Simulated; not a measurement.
The system is HfPd.

```
CELL_PARAMETERS angstrom
3.30558 0.00000 0.00000
0.00000 3.30558 0.00000
0.00000 0.00000 3.30558
ATOMIC_POSITIONS crystal
Hf 0.00000 0.00000 0.00000
Pd 0.50000 0.50000 0.50000
```

The cell comes from a database or a generator and needn't be the stable form of this composition.

* Program: an electronic-structure code
* Task: single point
* Functional: PBE
* Potentials or basis: built-in PAW
* Cutoff: 420 eV (not typed: the program's choice for these potentials)
* k mesh: 8 × 8 × 8
* Occupations: fermi-dirac, width 0.05 eV
* Spin: no spin polarisation

On this cell: pressure 3.9 GPa; largest force zero by symmetry; band gap on the k mesh none (metal or under the smearing width).

The same run follows on a disturbed copy (atoms moved at random, drawn with an rms of 0.05 Å):

```
Hf Pd
1.0
     3.30558    0.00000    0.00000
     0.00000    3.30558    0.00000
     0.00000    0.00000    3.30558
Hf Pd
1 1
Direct
  0.99280 0.99246 0.00569
  0.48356 0.49794 0.50513
```

What does the disturbed cell give?

The energy (extrapolated to zero smearing) moves by +1.3 meV/atom; pressure 3.9 GPa; largest force 0.143 eV/Å; band gap on the k mesh none (metal or under the smearing width).

Forces on the atoms (eV/Å):
```
Hf  -0.123  0.073 -0.007
Pd   0.123 -0.073  0.007
```

Timing: of two timed runs behind this (PBE single point; inputs of 2 atoms), the shorter needed 4.1 s of wall time and the longer 45 s, on one thread of Intel Xeon at 2.3 GHz. Launch command: `dft run input.yaml --threads 1 --pin off --max-ram 3584MiB --backend cpu --events-out ev --progress --plain --runs-dir out`. The hosts were shared with other jobs. The program was a development build.
